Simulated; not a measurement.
# RhTe2 (Te2Rh-type): one cell, many starting occupations, part 3 of 3

DFT+U has many self-consistent solutions. How far apart do the states of RhTe2 (Te2Rh-type) lie when only the starting occupations change? Cell and atoms stay fixed.

DFT LDA+U (U_eff = 3 eV on Rh d), plane waves, PAW.

**4. Random orbitals: single harmonics, first filling**

The COD entry's cell or inner coordinates are ideal or old and differ from later refinements, so a difference from it is no clean test against experiment.

The input, input.yaml:

```yaml
crystal:
  lattice:
    - [3.91999974, 0.0, 0.0]
    - [-1.95999987, 3.39481935, 5.40999939]
    - [0.0, 0.0, 10.81999878]
  atoms:
    - { symbol: Te, position: [0.3333333333, 0.6666666667, 0.7916666667] }
    - { symbol: Te, position: [0.6666666667, 0.3333333333, 0.2083333334] }
    - { symbol: Rh, position: [0.0, 0.0, 0.0], spin: 5.0 }
    - { symbol: Te, position: [0.3333333333, 0.6666666667, 0.2916666666] }
    - { symbol: Te, position: [0.6666666667, 0.3333333333, 0.7083333334] }
    - { symbol: Rh, position: [0.0, 0.0, 0.5], spin: -5.0 }
basis:
  ecutwfc: 420
  ecutrho_ratio: 4
kpoints:
  mp_grid: { grid: [6, 6, 6] }
hamiltonian:
  xc: lda
  hubbard:
    sites:
      - { site: 2, l: d, u_eff: 3.0, starting_ns: [{ spin: up, occupation_matrix: s2up }, { spin: down, occupation_matrix: s2down }] }
      - { site: 5, l: d, u_eff: 3.0, starting_ns: [{ spin: up, occupation_matrix: s5up }, { spin: down, occupation_matrix: s5down }] }
    occupation_matrices:
      s2up:
        matrix:
          - [0.97, 0.0, 0.0, 0.0, 0.0]
          - [0.0, 0.97, 0.0, 0.0, 0.0]
          - [0.0, 0.0, 0.97, 0.0, 0.0]
          - [0.0, 0.0, 0.0, 0.97, 0.0]
          - [0.0, 0.0, 0.0, 0.0, 0.97]
      s2down:
        matrix:
          - [0.02, 0.0, 0.0, 0.0, 0.0]
          - [0.0, 0.02, 0.0, 0.0, 0.0]
          - [0.0, 0.0, 0.02, 0.0, 0.0]
          - [0.0, 0.0, 0.0, 0.02, 0.0]
          - [0.0, 0.0, 0.0, 0.0, 0.02]
      s5up:
        matrix:
          - [0.02, 0.0, 0.0, 0.0, 0.0]
          - [0.0, 0.02, 0.0, 0.0, 0.0]
          - [0.0, 0.0, 0.02, 0.0, 0.0]
          - [0.0, 0.0, 0.0, 0.02, 0.0]
          - [0.0, 0.0, 0.0, 0.0, 0.02]
      s5down:
        matrix:
          - [0.97, 0.0, 0.0, 0.0, 0.0]
          - [0.0, 0.97, 0.0, 0.0, 0.0]
          - [0.0, 0.0, 0.97, 0.0, 0.0]
          - [0.0, 0.0, 0.0, 0.97, 0.0]
          - [0.0, 0.0, 0.0, 0.0, 0.97]
    ns_hold: { iters: 12 }
scf:
  occupations: { method: gaussian, width: 0.05 }
  lower_state_search: "off"
  max_iter: 150
output:
  forces: true
  stress: true
  eigenvalues: true
  populations: true
  hubbard: { sites: [{ site: 2, l: d }, { site: 5, l: d }] }
  write_density: true
  write_potential: true
  elf: true
  volumetric_format: npy
magnetization:
  spin_polarized: true
```

At this filling each channel is wholly full or empty, so no choice of orbitals remains. The typed matrices put 0.97 on the chosen orbitals and 0.02 on the others, and are held for 12 cycles.

Command:

```sh
> dft run input.yaml --threads 4 --pin off --max-ram 6144MiB --backend cpu --events-out ev --progress --plain --runs-dir out
```

Output, cut to the lines that bear on the results:

```text
Warning: RAYON_NUM_THREADS=4 ignored (pool sized by the plan → 4); use --threads N
Te: projections on atomic orbitals take those of the free atom [Kr] 4d10 5s2 5p4, of charge +0.00 (hamiltonian.pseudopotentials.projection_atoms); the dataset's partial waves leave at most 7.8e-6 of an orbital's norm unspanned inside its sphere
Rh: projections on atomic orbitals take those of the free atom [Ar 3d10] 4s2 4p6 4d8 5s1, of charge +0.00 (hamiltonian.pseudopotentials.projection_atoms); the dataset's partial waves leave at most 8.9e-6 of an orbital's norm unspanned inside its sphere
[...]
Pseudopotentials: kind: paw
[...]
WARN: the starting moments were not kept: the SCF closed with an absolute magnetisation of 3.4e-6 μB, where they sum to 10 μB in size (2 sites). That is at most 0.1 of that sum. Measured as dr2_m measures the in/out step, that magnetisation stands 2.0e-12 eV from none, at or under the [...]
  Rh5 d_4D up     Tr n = 4.2471  λ = 0.685 0.685 0.956 0.960 0.961  [2× yz 0.33 Eg(1.00)/Ag(0.50) | z2 1.00 A1g(1.00)/Ag(1.00) | 2× x2-y2 0.33 Eg(1.00)/Ag(0.50)]
  Rh5 d_4D dn     Tr n = 4.2471  λ = 0.685 0.685 0.956 0.960 0.961  [2× yz 0.33 Eg(1.00)/Ag(0.50) | z2 1.00 A1g(1.00)/Ag(1.00) | 2× x2-y2 0.33 Eg(1.00)/Ag(0.50)]
  specified occupation → Rh5 d_4D up: matrix, ‖Δ‖_F = 1.8787, Tr Δ = -4.1471, displaced = 2.0735, d_λ = 1.8787; orbital distance = 0.0000
  specified occupation → Rh5 d_4D dn: matrix, ‖Δ‖_F = 0.4032, Tr Δ = +0.6029, displaced = 0.3015, d_λ = 0.4032; orbital distance = 0.0000
  Tr n, λ and their labels are of the run-group-symmetrised matrices; stabiliser: 16 of 16 elements of G0×{1,Θ} (closed), max defect 1.4e-6 at τ = 1.2e-4
```

Wall time 55 s (4 threads of Arm Neoverse V2, shared host); peak memory 1.3 GiB.

Result: no gap, pressure -3.4 GPa, no moment over 0.05 μB in any sphere, largest force component 0.16 eV/Å, 4 symmetry operations imposed. The program reports that the typed filling wasn't kept.

How the shells are filled (orbitals counted by the eigenvalues of the occupation matrices):

| shell | channel | electrons | over 0.8 | 0.2 to 0.8 | under 0.2 |
| --- | --- | --- | --- | --- | --- |
| Rh 4d (atom 3) | up | 4.25 | 3 | 2 | 0 |
| Rh 4d (atom 3) | down | 4.25 | 3 | 2 | 0 |

Density in a lattice plane of the grid's cell (edges 3.92 and 10.82 Å, at 0.000 of the third edge), which holds Rh.

Ten even steps from '0' (0.02 e/Å³) to '9' (15.22 e/Å³):
```
41000001
00000000
00000000
00000000
00000000
00000000
00000000
00000000
41000001
94000004
41000001
00000000
00000000
00000000
00000000
00000000
00000000
00000000
41000001
94000004
```
Columns run along the first of these edges and rows up along the second, over one cell in 8 and 20 even steps from the bottom left corner. Atoms in the plane (fractional): Rh at (0.00, 0.00), Rh at (0.00, 0.50).

ELF in the same plane.

Values, 12 rows by 6 columns:
```
0.46 0.25 0.47 0.47 0.47 0.25
0.14 0.21 0.51 0.55 0.51 0.21
0.01 0.04 0.15 0.24 0.15 0.04
0.14 0.21 0.51 0.56 0.51 0.21
0.46 0.24 0.47 0.48 0.47 0.24
0.78 0.62 0.24 0.21 0.24 0.62
0.46 0.24 0.47 0.48 0.47 0.24
0.14 0.21 0.51 0.56 0.51 0.21
0.01 0.04 0.15 0.24 0.15 0.04
0.14 0.21 0.51 0.55 0.51 0.21
0.46 0.25 0.47 0.47 0.47 0.25
0.78 0.63 0.23 0.21 0.23 0.63
```
Columns run along the first of these edges and rows up along the second, over one cell in 6 and 12 even steps from the bottom left corner. Atoms in the plane (fractional): Rh at (0.00, 0.00), Rh at (0.00, 0.50).

Both are smooth fields of the valence electrons: close to the nuclei they are not physical.

Outside the cores ELF peaks at 0.69 beside Te, off the lines to its neighbours, 1.3 Å from Te; 0.59 on the Te–Rh line, 1.2 Å from Te.

ELF in the plane through atom 1 (Te) and two of its nearest Rh neighbours, 7.2 Å on a side, that atom in the middle and its first bond to the right.

Ten even steps from '0' (0.01) to '9' (0.78):
```
7766654333223323466677774
6423456435777633665324676
4000256437999734762000477
5100267436999733652000467
6534567435776533555334665
7777664323222332355667763
4555421135676653234444332
2222100257665555432344433
6665311366410146634799862
7888732476300026634899963
7778852477510146733799863
6667752267766667533444432
6667741136777764223334443
6677521001233221124677665
4544311012333210136653345
3322222357788641257620004
3333323577778873257620004
3344323676667874247753346
3333333666667774126777766
```
Atoms in the plane (Å from the middle): Te (2.4, 2.6), Te (2.9, -2.6), Te (0.0, 0.0), Rh (2.6, 0.0), Te (-2.9, 2.6), Rh (-0.3, 2.6).

**5. Random orbitals: drawn by pairs, first filling**

Edit input.yaml of step 4 so:

```diff
@@ -52,3 +52,3 @@
           - [0.0, 0.0, 0.0, 0.0, 0.97]
-    ns_hold: { iters: 12 }
+    ns_hold: until_converged
 scf:
@@ -63,6 +63,2 @@
   hubbard: { sites: [{ site: 2, l: d }, { site: 5, l: d }] }
-  write_density: true
-  write_potential: true
-  elf: true
-  volumetric_format: npy
 magnetization:
```

At this filling each channel is wholly full or empty, so no choice of orbitals remains. The typed matrices put 0.97 on the chosen orbitals and 0.02 on the others, and are held until the SCF converges, then released.

Command:

```sh
> dft run input.yaml --threads 4 --pin off --max-ram 6144MiB --backend cpu --events-out ev --progress --plain --runs-dir out
```

Output, cut to the lines that bear on the results:

```text
Warning: RAYON_NUM_THREADS=4 ignored (pool sized by the plan → 4); use --threads N
Te: projections on atomic orbitals take those of the free atom [Kr] 4d10 5s2 5p4, of charge +0.00 (hamiltonian.pseudopotentials.projection_atoms); the dataset's partial waves leave at most 7.8e-6 of an orbital's norm unspanned inside its sphere
Rh: projections on atomic orbitals take those of the free atom [Ar 3d10] 4s2 4p6 4d8 5s1, of charge +0.00 (hamiltonian.pseudopotentials.projection_atoms); the dataset's partial waves leave at most 8.9e-6 of an orbital's norm unspanned inside its sphere
[...]
[... 1 set-up line as earlier in the session ...]
[...]
WARN: the starting moments were not kept: the SCF closed with an absolute magnetisation of 6.6e-6 μB, where they sum to 10 μB in size (2 sites). That is at most 0.1 of that sum. Measured as dr2_m measures the in/out step, that magnetisation stands 4.7e-12 eV from none, at or under the [...]
  Rh5 d_4D dn     Tr n = 4.2471  λ = 0.685 0.685 0.956 0.960 0.961  [2× yz 0.33 Eg(1.00)/Ag(0.50) | z2 1.00 A1g(1.00)/Ag(1.00) | xy 0.65 Eg(1.00)/Bg(1.00) | x2-y2 0.65 Eg(1.00)/Ag(1.00)]
  specified occupation → Rh5 d_4D up: matrix, ‖Δ‖_F = 1.8787, Tr Δ = -4.1471, displaced = 2.0735, d_λ = 1.8787; orbital distance = 0.0000
  specified occupation → Rh5 d_4D dn: matrix, ‖Δ‖_F = 0.4032, Tr Δ = +0.6029, displaced = 0.3015, d_λ = 0.4032; orbital distance = 0.0000
  Tr n, λ and their labels are of the run-group-symmetrised matrices; stabiliser: 16 of 16 elements of G0×{1,Θ} (closed), max defect 1.8e-6 at τ = 9.1e-5
```

Run time: 64 s. Hardware: 4 threads of Arm Neoverse V2, shared host; peak memory 1.3 GiB.

End state: no gap, pressure -3.4 GPa, no moment over 0.05 μB in any sphere, largest force component 0.16 eV/Å, 4 symmetry operations imposed. The program reports that the typed filling wasn't kept.

The shells' filling, with natural orbitals sorted by occupation:

| shell | channel | electrons | over 0.8 | 0.2 to 0.8 | under 0.2 |
| --- | --- | --- | --- | --- | --- |
| Rh 4d (atom 3) | up | 4.25 | 3 | 2 | 0 |
| Rh 4d (atom 3) | down | 4.25 | 3 | 2 | 0 |

**6. Results**

The summary covers parts 1 to 3.

Energies count from the lowest free state and have the smearing extrapolated to zero.

| start | energy (meV/atom) | gap (eV) | pressure (GPa) | largest moment (μB) | SCF cycles | time |
| --- | --- | --- | --- | --- | --- | --- |
| natural orbitals of the symmetric run, filled by rank | 0.0 | metal | -3.4 | 0.00 | 23 | 43 s |
| random orbitals: drawn by pairs, first filling | 0.0 | metal | -3.4 | 0.00 | 31 | 64 s |
| random orbitals: single harmonics, first filling | 0.0 | metal | -3.4 | 0.00 | 28 | 55 s |
| from atoms, symmetry kept, no search | 0.0 | metal | -3.4 | 0.00 | 17 | 32 s |

The 4 free runs end within about 1 meV/atom of each other. The lowest state found need not be the ground state, and the geometry wasn't relaxed for any of them.
